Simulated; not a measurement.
**TiNi: do energies and stresses tell the same story?**

Method: DFT PBE, scalar-relativistic, plane waves, PAW.

Cutoff 420 eV; k points 14×14×14 on the computed 2-atom cell (Γ-centred); Gaussian smearing, width 0.10 eV; no spin polarisation.

Relaxed cell: Pm-3m, a = 3.011 Å, b = 3.011 Å, c = 3.011 Å, α = 90.00°, β = 90.00°, γ = 90.00°, 2 atoms in the primitive cell. Whether it is the stable form of this composition wasn't checked.

Energies at zero smearing and pressures from the stress tensor, at volumes with shape and atoms relaxed:
| V (Å³/atom) | E − E(first) (meV/atom) | P (GPa) |
| --- | --- | --- |
| 12.015 | 0.00 | 26.71 |
| 12.424 | -57.40 | 18.38 |
| 12.834 | -95.08 | 11.27 |
| 13.243 | -115.92 | 5.19 |
| 13.653 | -122.38 | 0.00 |
| 14.063 | -116.54 | -4.43 |
| 14.472 | -100.21 | -8.22 |
| 15.018 | -64.72 | -12.41 |

Problem. Check P = −dE/dV between neighbouring volumes, and get the bulk modulus from the pressures alone.

Solution. With 1 eV/Å³ = 160.2 GPa:
```csv
middle V (Å³/atom),−ΔE/ΔV (GPa),mean P (GPa)
12.219,22.452,22.548
12.629,14.740,14.825
13.039,8.152,8.230
13.448,2.525,2.596
13.858,-2.284,-2.217
14.267,-6.390,-6.327
14.745,-10.410,-10.317
```

The two differ by 0.10 GPa at most. The mean of two end pressures misses the average over a step by about ΔV² P″/12, up to 0.11 GPa here; with that taken off 0.02 GPa remains. Around V = 13.653 Å³/atom, the two neighbours give B = −V ΔP/ΔV = 13.653 × 9.63 / 0.819 = 160.4 GPa, against B0 = 159.7 GPa from the Birch–Murnaghan fit of the energies.

Spin polarisation was left out, and a magnetic state may lie lower.

A ferromagnetic start lost its moments in a first run, so spin was left out; other magnetic orders weren't tried.

Wall times with 2 atoms in the input, where recorded: PBE single point (8 runs), 2.8 to 23 s each; PBE cell relaxation, 42 s. They ran on one thread of Arm Neoverse V1. Launch command: `dft run input.yaml --threads 1 --pin off --max-ram 2560MiB --backend cpu --events-out ev --progress --plain --runs-dir out`. The times give a sense of scale, and aren't a controlled comparison. The hosts were shared with other jobs. The program was a development build.
